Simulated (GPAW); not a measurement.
The system is Si.

```
Si
1.0
     2.62054    0.00000    0.00000
    -1.31027    2.26946    0.00000
     0.00000    0.00000    2.46635
Si
1
Direct
  0.00000 0.00000 0.00000
```

This isn't the form of Si at room conditions, which is diamond.

- Program: GPAW 26.7.0
- Task: relaxation of cell and atoms
- Functional: PBEsol
- Potentials or basis: PAW data sets generated in the run's folder for this functional
- Cutoff: 600 eV
- Basis: pw
- k mesh: 12 × 12 × 11
- Occupations: fermi-dirac, width 0.05 eV
- Spin: no spin polarisation

At the start: pressure 1.0 GPa; volume 14.67 Å³/atom.

Task: How do energy, volume and symmetry change on relaxing?

Result: Over 3 steps the energy falls by 2.4 meV/atom and the volume is 14.79 Å³/atom (+0.8 %); space group P6/mmm (No. 191, to 0.05 Å).

The path:
```csv
step,energy change (eV),largest force (eV/Å),pressure (GPa),volume (Å³)
1,0.0000,0.0000,1.04,14.67
2,-0.0018,0.0000,0.48,14.73
3,-0.0024,0.0000,-0.05,14.79
```

Final structure:
```
Si
1.0
     2.61676    0.00000    0.00000
    -1.30838    2.26618    0.00000
     0.00000    0.00000    2.49335
Si
1
Direct
  0.00000 0.00000 0.00000
```

Caveat: the real-space grid changes only in steps as the cell moves.

Cost: the PBEsol cell relaxation behind this took 16 s (wall time) on one thread of Arm Neoverse V2. The host was shared, so the time is rough.
